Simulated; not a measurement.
**AlAg: how the free axis answers a strain**

AlAg, P-6m2, a = 2.972 Å, c = 4.426 Å. The structure is a Materials Project entry; whether it is the stable form wasn't checked. The program: PBE, PAW, 420 eV, Γ-centred 18×18×10 mesh on 2 atoms, Gaussian smearing 0.10 eV; no spin polarisation. Series: biaxial strain in the a-b plane, c and atoms relaxed; x is the strain in per cent. y is the change of c in per cent of 4.426 Å.

| x (%) | y (%) |
| --- | --- |
| -3.0 | ? |
| -2.0 | 1.70 |
| -1.0 | 0.84 |
| 0.0 | 0.00 |
| 1.0 | -0.78 |
| 2.0 | -1.52 |
| 3.0 | -2.29 |

Fit y = c1 x + c2 x² to the other rows, say what c1 measures, and predict the missing y.

Least squares on the rows shown. y = −0.8115 x + 0.01809 x². With no stress along c, c1 = −2C13/C33 = -0.811. At x = -3.0 the fit asked for gives 2.60 %. The run gave 2.95 %, so the fit is 0.35 % too low, 6.7 % of the span of the series, against an rms of 0.02 % on the fitted rows. The row lies outside the fitted range. With a term in x³ added, a fit to the same known rows predicts 2.68 %, which recovers part of the miss; the known rows don't hold the rest.

Wall times with 2 atoms in the input, where recorded: PBE single point, 11 s; PBE cell relaxation (6 runs), 37 to 60 s each. They ran on one thread (processor not recorded). The times give a sense of scale, and aren't a controlled comparison. The program was a development build.
